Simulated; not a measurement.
## ¹⁷O NMR of the central transition in ZnP2O6

Cell: a measured structure from the Crystallography Open Database (COD), its atoms then relaxed with PBE in this cell.

Space group C2/c (No. 15); a = 9.7340, b = 8.8890, c = 4.9630 Å, β = 108.49°.

```csv
site,Wyckoff,site symmetry,x,y,z
Zn,4e,2,0.5000,0.6182,0.7500
P,8f,1,0.7120,0.9094,0.7377
O7,8f,1,0.3554,0.9899,0.5417
O11,8f,1,0.8752,0.9257,0.8393
O15,8f,1,0.6488,0.7554,0.6811
```

One atom of each set is listed; the run and its k-mesh use a cell of 18 atoms with edges of 6.59, 6.59, 4.96 Å.

The numbers come from a DFT calculation (PBE, plane waves and PAW, scalar-relativistic, 420 eV cutoff, Γ-centred 4×4×5 k-points, Fermi–Dirac smearing 0.02 eV).

¹⁷O has I = 5/2 and Q = -25.58 mb (Pyykkö 2018); at 23.5 T its Larmor frequency is ν₀ = 135.7 MHz. Only the quadrupole interaction is simulated: positions count from each site's isotropic chemical shift, and J coupling is left out, as are shift anisotropy and dipolar coupling, which fast spinning averages.

Task: Simulate the second-order pattern (fast magic-angle spinning, Gaussian broadening 0.2 kHz) of site O11 (1 P at 1.51 Å, 2 Zn at 2.05–2.22 Å).

Result: The calculation gives C_Q = -5.79 MHz and η = 0.53, so ν_Q = 0.869 MHz and the centre of gravity lies at -12.0 ppm (-1.62 kHz).

(offset (kHz), height): (-4.080, 0), (-3.945, 2), (-3.810, 7), (-3.674, 9), (-3.539, 9), (-3.404, 10), (-3.269, 11), (-3.133, 18), (-2.998, 28), (-2.863, 32), (-2.728, 34), (-2.592, 37), (-2.457, 41), (-2.322, 51), (-2.186, 81), (-2.051, 100), (-1.916, 84), (-1.781, 75), (-1.645, 73), (-1.510, 76), (-1.375, 87), (-1.240, 97), (-1.104, 82), (-0.969, 67), (-0.834, 59), (-0.698, 54), (-0.563, 50), (-0.428, 46), (-0.293, 42), (-0.157, 28), (-0.022, 6), (0.113, 0)

At O11 V_zz points along its shortest bond, to P (within 7°).

At this cell the principal stresses reach 5 GPa in size with PBE, which can matter for small gradients.

The relaxation (7 steps) took 2.4 min of wall time (2.4 min of CPU time) and 0.66 GiB at its peak, on 1 thread of Arm Neoverse V2 (aarch64; 8 cores open to the job, memory cap 3.0 GiB, no GPU), a shared host with a load of 0.5 a core.
